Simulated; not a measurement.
A plane-wave DFT run (scalar-relativistic PAW potentials unless the input names others): input and command.

```yaml
crystal:
  lattice:
    - [3.6302729214, 0.0, 0.0]
    - [-1.8151364607, 3.1439085726, 0.0]
    - [0.0, 0.0, 6.1292362459]
  atoms:
    - { symbol: Mg, position: [0.0, 0.0, 0.5] }
    - { symbol: Mg, position: [0.0, 0.0, 0.0] }
    - { symbol: S, position: [0.3333333333, 0.6666666667, 0.25] }
    - { symbol: S, position: [0.6666666667, 0.3333333333, 0.75] }
basis:
  ecutwfc: 420
kpoints:
  mp_grid: { grid: [6, 6, 4] }
hamiltonian:
  xc: pbesol
scf:
  occupations: { method: gaussian, width: 0.02 }
  convergence: { dr2_threshold: 1.0e-14 }
  max_iter: 75
output:
  forces: true
  eigenvalues: true
  stress: true
```

```bash
dft run input.yaml --threads 1 --pin off --max-ram 2560MiB --backend cpu --events-out ev --progress --plain --runs-dir out
```

Abridged log:
```
Basis set: ecut = 420 eV, 1353 PW (Γ), exchange–correlation on 50×50×90 points (8 copies of the dense FFT grid, shifted against one another)
Bands: 20, of which v1, the nominal top of the filled ones, is band 16 counted from 1 (15 counted from 0)
Symmetry: 24 space group operations
k-points: 21 of 144
SCF iter   1: F=—  HF=-5599.726357 eV  |F-HF|=—  |Δ(HF+E_count)|=         —  Δρ=3.86e-3  dr2=1.48e-2  ethr=1.77e-3  ⟨swp⟩=6.6  Hψ=2035  notcnv=0
SCF iter   2: F=—  HF=-5599.720121 eV  |F-HF|=—  |Δ(HF+E_count)|=   6.24e-3  Δρ=1.99e-3  dr2=3.85e-3  ethr=4.62e-5  ⟨swp⟩=2.2  Hψ=835  notcnv=0
SCF iter   3: F=—  HF=-5599.719170 eV  |F-HF|=—  |Δ(HF+E_count)|=   9.51e-4  Δρ=4.61e-4  dr2=1.00e-4  ethr=1.20e-5  ⟨swp⟩=2.1  Hψ=682  notcnv=0
SCF iter   4: F=—  HF=-5599.719156 eV  |F-HF|=—  |Δ(HF+E_count)|=   1.32e-5  Δρ=2.52e-4  dr2=4.03e-5  ethr=3.14e-7  ⟨swp⟩=2.0  Hψ=756  notcnv=0
SCF iter   5: F=—  HF=-5599.719151 eV  |F-HF|=—  |Δ(HF+E_count)|=   5.32e-6  Δρ=1.07e-4  dr2=9.38e-6  ethr=1.26e-7  ⟨swp⟩=3.0  Hψ=882  notcnv=0
SCF iter   6: F=—  HF=-5599.719145 eV  |F-HF|=—  |Δ(HF+E_count)|=   5.75e-6  Δρ=2.04e-5  dr2=2.75e-7  ethr=2.93e-8  ⟨swp⟩=2.5  Hψ=648  notcnv=0
SCF iter   7: F=—  HF=-5599.719147 eV  |F-HF|=—  |Δ(HF+E_count)|=   2.09e-6  Δρ=1.86e-6  dr2=1.39e-9  ethr=8.59e-10  ⟨swp⟩=2.0  Hψ=723  notcnv=0
SCF iter   8: F=—  HF=-5599.719147 eV  |F-HF|=—  |Δ(HF+E_count)|=  3.27e-10  Δρ=5.08e-7  dr2=1.16e-10  ethr=4.36e-12  ⟨swp⟩=2.0  Hψ=756  notcnv=0
SCF iter   9: F=—  HF=-5599.719147 eV  |F-HF|=—  |Δ(HF+E_count)|=  6.37e-11  Δρ=1.68e-7  dr2=1.53e-11  ethr=3.62e-13 (applied; sched 1.00e-12)  ⟨swp⟩=2.5  Hψ=681  notcnv=0
SCF iter  10: F=—  HF=-5599.719147 eV  |F-HF|=—  |Δ(HF+E_count)|=  9.09e-12  Δρ=8.53e-9  dr2=2.66e-14  ethr=4.79e-14 (applied; sched 1.00e-12)  ⟨swp⟩=2.0  Hψ=756  notcnv=0
SCF iter  11: F=-5599.719147 eV  HF=-5599.719147 eV  |F-HF|=9.09e-13  |Δ(HF+E_count)|=    0.00e0  Δρ=5.57e-10  dr2=1.47e-16  ethr=1.00e-12  ⟨swp⟩=4.0  Hψ=1294  notcnv=0
SCF 1 converged in 11 iterations: F = -5599.719147 eV  dr2 = 1.47e-16
SCF converged after 11 iterations
Free energy (F): -5599.719147 eV
Harris-Foulkes:  -5599.719147 eV  (|F-HF|=9.09e-13)
Internal energy: -5599.719147 eV  (E = F + TS)
E sigma→0 (E₀):  -5599.719147 eV
Fermi energy:    8.111810 eV
--- Forces (eV/Å), atoms counted from 1 ---
  atom   1  Mg     0.00000000     0.00000000     0.00000000
  atom   2  Mg     0.00000000     0.00000000     0.00000000
  atom   3  S      0.00000000     0.00000000     0.00000000
  atom   4  S      0.00000000     0.00000000     0.00000000
--- Stress (GPa, compression-positive) ---
        0.002717       0.000000       0.000000
        0.000000       0.002717       0.000000
        0.000000       0.000000       0.003898
  P = ⅓ Tr σ = 0.0031 GPa (0.031 kbar)
```

One setting here is needlessly strict: a threshold far tighter than needed (scf.convergence.dr2_threshold: not typed → 1e-14). It leaves the result as it was and can only cost iterations: the run converged in 11 SCF iterations with an energy at zero smearing within 0.01 meV/atom of the reference's, pressure 0.00 GPa, largest force 0.000 eV/Å, gap on the mesh 3.34 eV. A reference run on usual settings, whose relaxation ended at this geometry, converged, and the end of its own relaxation has pressure 0.00 GPa, largest force 0.000 eV/Å, gap on the mesh 3.34 eV.

It took 4 s on 1 thread of Arm Neoverse N1, with other jobs on the host, peak memory 0.33 GiB.